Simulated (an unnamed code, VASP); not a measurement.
# Cross-check of BaTiO3 between VASP and the unnamed code, part 2 of 2

One calculation is typed for both programs; each brings its own data sets. How far apart do they land? The cell is taken from a series of runs on this material, whose earlier steps may have relaxed, scaled, displaced or heated it; both programs get it as it stands.

VASP 6.6.1 and the unnamed code.

So far: The structure; VASP: single point, HSE06.

## Step 3: unnamed code: single point, HSE06

Level of this step: the unnamed code beside VASP: Kohn-Sham DFT, plane waves, HSE06 (unnamed code).

Unnamed-code runs on PAW files that the input asks for by source.

The same cell, functional and mesh now go to the unnamed code, which takes its cutoff from its data sets.

Contents of input.yaml:

```yaml
crystal:
  lattice:
    - [2.8277199029, 1.6325848471, 2.3175552331]
    - [-2.8277199029, 1.6325848471, 2.3175552331]
    - [0.0, -3.2651696943, 2.317555233]
  atoms:
    - { symbol: Ba, position: [-0.0021144695, -0.0021144695, -0.0021144695] }
    - { symbol: Ti, position: [0.4857048018, 0.4857048018, 0.4857048018] }
    - { symbol: O, position: [0.5092516753, 0.5092516753, 0.017106317] }
    - { symbol: O, position: [0.017106317, 0.5092516753, 0.5092516753] }
    - { symbol: O, position: [0.5092516753, 0.017106317, 0.5092516753] }
kpoints:
  mp_grid: { grid: [4, 4, 4] }
hamiltonian:
  xc: hse06
  pseudopotentials: { kind: paw, source: dft }
scf:
  occupations: { method: fixed }
  n_extra_bands: 5
  lower_state_search: "off"
  convergence: { dr2_threshold: 1.0e-09 }
output:
  eigenvalues: true
```

Command:

```console
dft run input.yaml --threads 16 --pin off --max-ram 73728MiB --backend cpu --events-out ev --progress --plain --runs-dir out
```

Numbers of over 12 decimals in the logs are rounded to 6 here.

The log of the run:

```text
scf.n_extra_bands = 5 over 20 filled bands (N_el = 40.0): the run solves 25 bands
Engine: dft, aarch64-unknown-linux-gnu
Pseudopotentials: kind: paw
Pseudopotential: Ba, paw, valence charge 10, recommended cutoff 300 eV (normal), Ba.paw
Pseudopotential: Ti, paw, valence charge 12, recommended cutoff 740 eV (normal), Ti.paw
Pseudopotential: O, paw, valence charge 6, recommended cutoff 930 eV (normal), O.paw
Functional definition: HSE06
  parameter a = 0.25
  parameter omega = 0.11/bohr
  exchange = pbe_x - a*pbe_x_sr(omega) + a*exact_x_sr(omega)
  correlation = pbe_c
davidson cushion auto → on  (no smearing: the cushion is to keep the highest requested band from converging to the state above it; pin scf.eigensolver.cushion to override)
Crystal: 5 atoms, lattice volume = 64.194 Å³
Basis set: ecut = 930 eV, 4115 PW (Γ)
Bands: 25, of which v1, the nominal top of the filled ones, is band 20 counted from 1 (19 counted from 0)
Symmetry: 6 space group operations
Space group: R3m (ITA 160), of the structure as read, at distance tolerance 4.0e-5 Å
k-points: 13 of 64 (time reversal used)
Non-local potential: Ba, projectors of the file, l = 0: 3, l = 1: 2, l = 2: 2, l = 3: 2
Non-local potential: Ti, projectors of the file, l = 0: 2, l = 1: 2, l = 2: 2, l = 3: 1
Non-local potential: O, projectors of the file, l = 0: 2, l = 1: 2, l = 2: 1
PAW form: soft (Blöchl's): semilocal exchange-correlation on the pseudo side does not see the compensation charge
PAW frozen core: Ba, regenerated for the run's functional, and the local potential with it (the file was generated under x = pbe(κ = 0.804, μ = 0.219515), c = pbe(β = 0.066725))
PAW frozen core: Ti, regenerated for the run's functional, and the local potential with it (the file was generated under x = pbe(κ = 0.804, μ = 0.219515), c = pbe(β = 0.066725))
PAW frozen core: O, regenerated for the run's functional, and the local potential with it (the file was generated under x = pbe(κ = 0.804, μ = 0.219515), c = pbe(β = 0.066725))
PAW one-centre angular grid: Ba, 194 points (default); XC on 64 Gauss nodes
PAW one-centre angular grid: Ti, 590 points (default); XC on 64 Gauss nodes
PAW one-centre angular grid: O, 110 points (default); XC on 64 Gauss nodes
Initial density: superposition of atomic densities (chi_scale 0.1, normalization cell, long waves kept (reshape's long-wave potential 0.00 eV rms))
Initial wavefunctions: pseudopotential atomic-orbital guess
Functional: x = pbe(κ = 0.804, μ = 0.219515), c = pbe(β = 0.066725), warm-up for x = pbe(κ = 0.804, μ = 0.219515) + 0.25 (exact − pbe) at short range (hse, ω = 0.207870 Å⁻¹), c = pbe(β = 0.066725); HSE06 as pw.x's `hse` composes it (authors' and Libxc's form: `xc: wpbeh`)
SCF iter   1: F=—  HF=-10146.417854 eV  |F-HF|=—  |Δ(HF+E_count)|=         —  Δρ=9.18e-2  dr2=7.05e0  ethr=1.00e-1  ⟨swp⟩=5.7  Hψ=1022  notcnv=0
preconditioner: auto → none  [insulator: Δε(μ)=4.396 eV  Ē_g=14.039 eV  n_scr=18 (ndim 8)  ℏωp=26.2 eV  f_vac=0.002]
SCF iter   2: F=—  HF=-10146.579385 eV  |F-HF|=—  |Δ(HF+E_count)|=   1.62e-1  Δρ=1.60e-1  dr2=1.75e1  ethr=1.76e-2  ⟨swp⟩=4.2  Hψ=1001  notcnv=0  recentre
SCF iter   3: F=—  HF=-10144.998294 eV  |F-HF|=—  |Δ(HF+E_count)|=    1.58e0  Δρ=5.01e-2  dr2=1.96e0  ethr=1.76e-2  ⟨swp⟩=3.3  Hψ=821  notcnv=0
iter 4 solved again at ethr=3.31e-4 eV; its pass at ethr=4.90e-3 eV (dr2=1.32e-1 eV) is discarded
SCF iter   4: F=—  HF=-10144.622659 eV  |F-HF|=—  |Δ(HF+E_count)|=   3.76e-1  Δρ=1.39e-2  dr2=1.38e-1  ethr=3.31e-4  ⟨swp⟩=3.1  Hψ=1534  notcnv=0
SCF iter   5: F=—  HF=-10144.605634 eV  |F-HF|=—  |Δ(HF+E_count)|=   1.70e-2  Δρ=6.13e-3  dr2=3.58e-2  ethr=3.31e-4  ⟨swp⟩=3.5  Hψ=790  notcnv=0
SCF iter   6: F=—  HF=-10144.599835 eV  |F-HF|=—  |Δ(HF+E_count)|=   5.80e-3  Δρ=2.32e-3  dr2=5.07e-3  ethr=8.94e-5  ⟨swp⟩=3.1  Hψ=767  notcnv=0  defer=1
SCF iter   7: F=-10144.599124 eV  HF=-10144.599185 eV  |F-HF|=6.07e-5  |Δ(HF+E_count)|=   6.50e-4  Δρ=4.17e-4  dr2=1.01e-4  ethr=1.27e-5  ⟨swp⟩=4.0  Hψ=822  notcnv=0
SCF 1 stopped early in 7 iterations: F = -10144.599124 eV  dr2 = 1.01e-4
  greatest PAW one-centre occupation: 0.932 electrons in one spin orbital (limit 2), on the Ti atom at site 1 (counted from 0), in its partial waves of l = 0
Initial density: handed on by an earlier stage of this run
Initial wavefunctions: those handed on with the density
Functional: x = pbe(κ = 0.804, μ = 0.219515) + 0.25 (exact − pbe) at short range (hse, ω = 0.207870 Å⁻¹), c = pbe(β = 0.066725); HSE06 as pw.x's `hse` composes it (authors' and Libxc's form: `xc: wpbeh`)
Exchange kernel: α = 0.2500, screened, ω = 0.2079 Å⁻¹, Wigner–Seitz truncation, v(0) = 1034.9057 eV·Å³, q-mesh 4×4×4, nearest image of the exchange supercell L = 16.02 Å, pair-density grid 27×27×27, without the augmentation charges, whose exchange is taken in its separable form by FFT convolution over the k-point mesh (sized by the pseudopotential files, 40×40×40 at the most), smooth part of the exact exchange by density-matrix convolution
Frozen-core exchange: fock
SCF iter   1: F=—  HF=-10148.773367 eV  |F-HF|=—  |Δ(HF+E_count)|=         —  Δρ=2.90e-2  dr2=8.15e-1  ethr=2.54e-6  ⟨swp⟩=8.4  Hψ=1975  notcnv=0
preconditioner: auto → none  [insulator: Δε(μ)=4.621 eV  Ē_g=15.015 eV  n_scr=18 (ndim 8)  ℏωp=26.2 eV  f_vac=0.002]
SCF iter   2: F=—  HF=-10148.605271 eV  |F-HF|=—  |Δ(HF+E_count)|=   1.68e-1  Δρ=1.20e-2  dr2=1.39e-1  ethr=2.54e-6  ⟨swp⟩=6.2  Hψ=1459  notcnv=0
[...]
SCF iter   6: F=—  HF=-10148.597427 eV  |F-HF|=—  |Δ(HF+E_count)|=   6.77e-4  Δρ=4.98e-4  dr2=2.25e-4  ethr=3.06e-7  ⟨swp⟩=3.5  Hψ=968  notcnv=0
SCF iter   7: F=-10148.597361 eV  HF=-10148.597386 eV  |F-HF|=2.52e-5  |Δ(HF+E_count)|=   4.09e-5  Δρ=1.76e-4  dr2=2.84e-5  ethr=3.06e-7  ⟨swp⟩=2.9  Hψ=746  notcnv=0
SCF 2 stopped early in 7 iterations: F = -10148.597361 eV  dr2 = 2.84e-5
  greatest PAW one-centre occupation: 0.934 electrons in one spin orbital (limit 2), on the Ti atom at site 1 (counted from 0), in its partial waves of l = 0
hybrid outer 1: dexx = +2.893e-2 eV, tail = 7.85e-5 eV
Exchange kernel: α = 0.2500, screened, ω = 0.2079 Å⁻¹, Wigner–Seitz truncation, v(0) = 1034.9057 eV·Å³, q-mesh 4×4×4, nearest image of the exchange supercell L = 16.02 Å, pair-density grid 27×27×27, without the augmentation charges, whose exchange is taken in its separable form by FFT convolution over the k-point mesh (sized by the pseudopotential files, 40×40×40 at the most), smooth part of the exact exchange by density-matrix convolution
Frozen-core exchange: fock
SCF iter   1: F=—  HF=-10148.596918 eV  |F-HF|=—  |Δ(HF+E_count)|=         —  Δρ=6.95e-5  dr2=1.38e-6  ethr=9.82e-7  ⟨swp⟩=2.1  Hψ=716  notcnv=0
preconditioner: auto → none  [insulator: Δε(μ)=3.830 eV  Ē_g=14.269 eV  n_scr=18 (ndim 8)  ℏωp=26.2 eV  f_vac=0.003]
SCF iter   2: F=—  HF=-10148.596921 eV  |F-HF|=—  |Δ(HF+E_count)|=   3.32e-6  Δρ=5.66e-5  dr2=9.19e-7  ethr=2.42e-9  ⟨swp⟩=5.2  Hψ=1302  notcnv=0
SCF iter   3: F=—  HF=-10148.596921 eV  |F-HF|=—  |Δ(HF+E_count)|=   1.91e-7  Δρ=2.32e-5  dr2=1.36e-7  ethr=2.05e-9  ⟨swp⟩=2.7  Hψ=728  notcnv=0
SCF iter   4: F=—  HF=-10148.596921 eV  |F-HF|=—  |Δ(HF+E_count)|=   1.16e-7  Δρ=1.17e-5  dr2=9.83e-8  ethr=2.75e-10  ⟨swp⟩=4.3  Hψ=827  notcnv=0  defer=3
iter 5 solved again at ethr=1.21e-12 eV; its pass at ethr=2.33e-10 eV (dr2=4.85e-10 eV) is discarded
SCF iter   5: F=—  HF=-10148.596921 eV  |F-HF|=—  |Δ(HF+E_count)|=   2.04e-8  Δρ=1.05e-6  dr2=1.18e-9  ethr=1.21e-12  ⟨swp⟩=5.2  Hψ=2002  notcnv=0
SCF iter   6: F=—  HF=-10148.596921 eV  |F-HF|=—  |Δ(HF+E_count)|=   2.40e-9  Δρ=1.35e-6  dr2=1.25e-9  ethr=1.21e-12  ⟨swp⟩=4.5  Hψ=898  notcnv=0  defer=17
SCF iter   7: F=-10148.596921 eV  HF=-10148.596921 eV  |F-HF|=1.09e-11  |Δ(HF+E_count)|=  2.69e-10  Δρ=1.67e-7  dr2=2.27e-11  ethr=1.21e-12  ⟨swp⟩=3.5  Hψ=891  notcnv=0  defer=3
SCF 3 converged in 7 iterations: F = -10148.596921 eV  dr2 = 2.27e-11
hybrid outer 2: dexx = +2.522e-6 eV, tail = 3.69e-9 eV, Δε = 5.95e-3 eV (about 4.76e-5 eV left of the loop's levels)
the search or the solves at the SCF's close seem to have found levels that the self-consistency loop had missed (the run counts 1). By its estimate they hold under 1e-12 electrons; where the run keeps them, the occupations were computed again with them
hybrid SCF converged: 2 outer / 14 inner (+7 warm-up), last move |dexx| = 2.52e-6 eV, tail = 3.69e-9 eV
Stability not checked: this state was not tested for a lower state beside it, because the functional holds exact exchange (a hybrid, or Hartree-Fock), whose exchange loop this test does not read (fock_operator; see scf.lower_state_search)
Free energy (F): -10148.596921 eV
Frozen-core exchange: fock
Harris-Foulkes:  -10148.596921 eV  (|F-HF|=1.09e-11)
Internal energy: -10148.596921 eV  (E = F + TS)
E sigma→0 (E₀):  -10148.596921 eV
Fermi energy:    9.234908 eV
--- Per-component energies (eV) ---
  E_band       = -222.030817
  E_kinetic    = 1424.914532
  E_local      = -2995.991355  (includes V_loc(G=0)·N_el)
  E_nonlocal   = 635.500078
  E_hartree    = 836.682086
  E_xc         = -655.703647
  E_vxc        = -619.333699  (∫ρ·V_xc dr)
  E_exx        = -117.158154  (= α·E_x^exact, valence–valence)
  E_paw        = -6465.872682  (= ΣΔE_a)
  E_vpaw       = -106.168037  (= ΣTr[D̂ρ^β])
  E_aug_tail   = -0.000007  (compensation charges beyond the density's cutoff)
  E_ewald      = -2810.564837
  E_core_change = -0.402934  (= ΣΔE_core)
  E_smearing   = -0.000000  (= −TS)
  E_closure    = -0.000000  (closes the sum)
  Σ components = -10148.596921   (vs F -10148.596921, Δ=0.00e0)
--- Band table (eV; the first three rows and the last of 13) ---
  k-point 0: bands = [... 16 lower, 8.0622, 8.7814, 8.8833, 8.8833, 13.0649, 13.0649, 13.2045, 15.1715, ... 1 higher]
  k-point 1: bands = [... 16 lower, 7.7340, 7.9685, 8.6061, 8.6140, 13.1576, 13.8287, 13.9217, 15.1674, ... 1 higher]
  k-point 2: bands = [... 16 lower, 7.4641, 7.5388, 8.2694, 8.3717, 13.2366, 14.6518, 14.7565, 15.1366, ... 1 higher]
  k-point 12: bands = [... 16 lower, 6.8194, 9.2172, 9.2172, 9.2349, 15.3124, 15.4671, 15.4671, 17.5496, ... 1 higher]
```

Elapsed: 11 s, on 16 threads of Arm Neoverse V2, shared host; peak memory 5.1 GiB.

## Step 4: Side by side

Known differences besides the potentials themselves: exact exchange at q = 0 is treated differently, which shows on coarse meshes; VASP keeps PBE cores, the unnamed code makes them for the functional; fixed occupations in the unnamed code, narrow Gaussian smearing in VASP; the cutoff is 930 eV in the unnamed code and 520 eV in VASP; VASP takes a coarser grid for exact exchange (PRECFOCK = Fast). Total energies have different zeros and are not compared.

The two programs side by side:

```csv
quantity,unnamed code,VASP,difference
gap on the k mesh (eV),3.830,3.781,+0.049
```

A gap on the mesh is an upper bound, since the band edges may lie between its points.

## Step 5: Results

```yaml
difference_in_gap_on_the_k_mesh_single_point_hse06: 0.049 eV
```

What this shows: The difference in gap on the k mesh is 0.049 eV (single point, HSE06), within the 0.08 eV picked in this series as the mark of a large difference. How closely two codes agree says nothing of how well the functional describes the real material.

[Lines on the potential files, build, host, timing and source positions are cut from VASP's logs without a mark.]

[Logs are printed without paths, hosts, clocks, repeated set-up lines and the standing remarks that a program may print on its own settings, such as how far it seeks lower states.]

[Hosts, paths, dates, database ids (printed as entryN), source tags and the programs' standing remarks are cut or masked in the printed files.]

[VASP runs that did not converge can be left out without a line of their own.]
